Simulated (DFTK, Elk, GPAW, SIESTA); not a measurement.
## Fitting the LDA energy curve of Si

```
CELL_PARAMETERS angstrom
0.00000 2.72185 2.72185
2.72185 0.00000 2.72185
2.72185 2.72185 0.00000
ATOMIC_POSITIONS crystal
Si 0.50000 0.50000 0.50000
Si 0.75000 0.75000 0.75000
```

The cell was scaled at fixed shape and fractions and run with SIESTA, files PseudoDojo sr-lda-0.4.1-standard, DZP (energy shift 0.003 Ry); LDA, k mesh 8 × 8 × 8 on the cell of 2 atoms, fermi-dirac occupations of 0.05 eV, no spin polarisation, no spin-orbit coupling. Energies are those that the program minimises, any entropy of the smearing included.

```csv
V (Å³/atom),energy over the lowest row (meV/atom)
18.9549,14.38
19.3582,4.43
19.7615,0.00
20.1648,?
20.5681,5.49
20.9714,14.51
21.3746,27.15
```

Question: Fit the third-order Birch-Murnaghan form, give V0, B0 and B′, and predict the energy left open.

Answer: With y = (V0/V)^(2/3), E = E0 + (9 V0 B0/16) [(y - 1)³ B′ + (y - 1)² (6 - 4y)]. Least squares through the rows shown give V0 = 19.9174 Å³/atom, E0 = -0.37 meV, B0 = 93.34 GPa (1 eV/Å³ = 160.218 GPa) and B′ = 4.13, with a largest miss of 0.01 meV. At V = 20.1648 the form with these constants gives 0.51 meV; the run gave 0.52 meV an atom. Other set-ups at this level, from all their volumes (Å³/atom, GPa): DFTK, PseudoDojo SR LDA 0.4.1 stringent (LDA): V0 19.621, B0 96.31; Elk, all-electron APW+lo, large basis: V0 19.704, B0 96.44; GPAW, PAW data sets generated for this functional: V0 19.755, B0 96.73; GPAW, the program's PAW data sets (release 1.2.1) made for this functional: V0 19.755, B0 96.73. Measured volume: 20.02 Å³/atom at 295.65 K (a printed reference work), so the fit lies -0.5 % from it. The runs are for a static lattice.

Wall time of the runs with 2 atoms in the input: LDA equation of state in GPAW (2 runs), 58 to 59 s each on one thread. They ran on Arm Neoverse V1 or Intel Xeon Platinum 8488C (Sapphire Rapids). Each time covers all that its run computed. The hosts were shared with other jobs.
